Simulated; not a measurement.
Computed with DFT PBE, scalar-relativistic, plane waves, PAW. Settings: cutoff 420 eV, Γ-centred meshes spaced at most about 0.3 Å⁻¹, and about 0.25 Å⁻¹ or finer for metals (2π included), Gaussian smearing. Spin is collinear.

Each guess is relaxed in cell and atoms at zero pressure, on a coarse mesh first where it starts far from rest and then on a converged one. The steps can't lower the symmetry of the start, but it can rise. Energies are static (0 K, no zero-point motion).

Two unrelaxed guesses for MoF₆:

Guess 1. (collinear spin from parallel moments)

```xyz
7
Lattice="3.6102 0.0000 0.0000 -1.8051 3.1265 0.0000 0.0000 0.0000 8.1671" Properties=species:S:1:pos:R:3 pbc="T T T"
Mo    0.0000    2.0843    4.0836
F     0.0000    2.0843    6.0310
F     0.0000    2.0843    2.1361
F     0.0000    0.0000    6.8388
F     0.0000    0.0000    1.3283
F     0.0000    0.0000    2.9345
F     0.0000    0.0000    5.2326
```

Guess 2. (collinear spin from parallel moments)

```xyz
7
Lattice="0.0000 3.5780 3.5780 3.5780 0.0000 3.5780 3.5780 3.5780 0.0000" Properties=species:S:1:pos:R:3 pbc="T T T"
Mo    0.0000    0.0000    0.0000
F     1.7890    1.7890    3.5780
F     1.7890    3.5780    1.7890
F     1.7890    1.7890    0.0000
F     1.7890    0.0000    1.7890
F     3.5780    1.7890    1.7890
F     0.0000    1.7890    1.7890
```

Question: Where do they end, and which end is lower?

Answer: Guess 1 ends lower, by 162 meV/atom. Guess 1: P-6m2 at 13.2 Å³/atom → P-6m2 at 17.6 Å³/atom; Guess 2: Fm-3m at 13.1 Å³/atom → Fm-3m at 9.6 Å³/atom. Counting F atoms around Mo (those within 1.25 times the shortest such distance or 1.15 times the sum of covalent radii), the end of guess 1 has Mo 2 and the end of guess 2 has Mo 12. The end of guess 1 holds F–F pairs (shortest 1.42 Å); in the end of guess 2 the shortest F–F distance is 2.28 Å. End of guess 1. Conventional cell: a = 3.821 Å, c = 9.722 Å. Around Mo lie 2 F at 1.83 Å and 6 F at 2.45 Å; F on its first site has 1 Mo at 1.83 Å and 3 F at 2.33 Å; F on its second site is surrounded by 1 F at 1.42 Å; 1 more site not described. End of guess 2. Conventional cell: a = 6.448 Å. Mo has 12 F at 2.28 Å; F has 2 Mo at 2.28 Å and 8 F at 2.28 Å.

Ends held by symmetry can be saddle points. Neither end is the lowest form computed: that has space group Pnma (No. 62), is reached from a Materials Project cell and lies 1.48 eV/atom below the better end. No dispersion correction is applied, so the spacing and binding between layers, chains or molecules are poorly described (P-6m2), and this can change margins and order among such cells. The magnetic state reached may not be the lowest. Some structure types and database cells were kept out of the candidates from the start, so a known form may be missing.
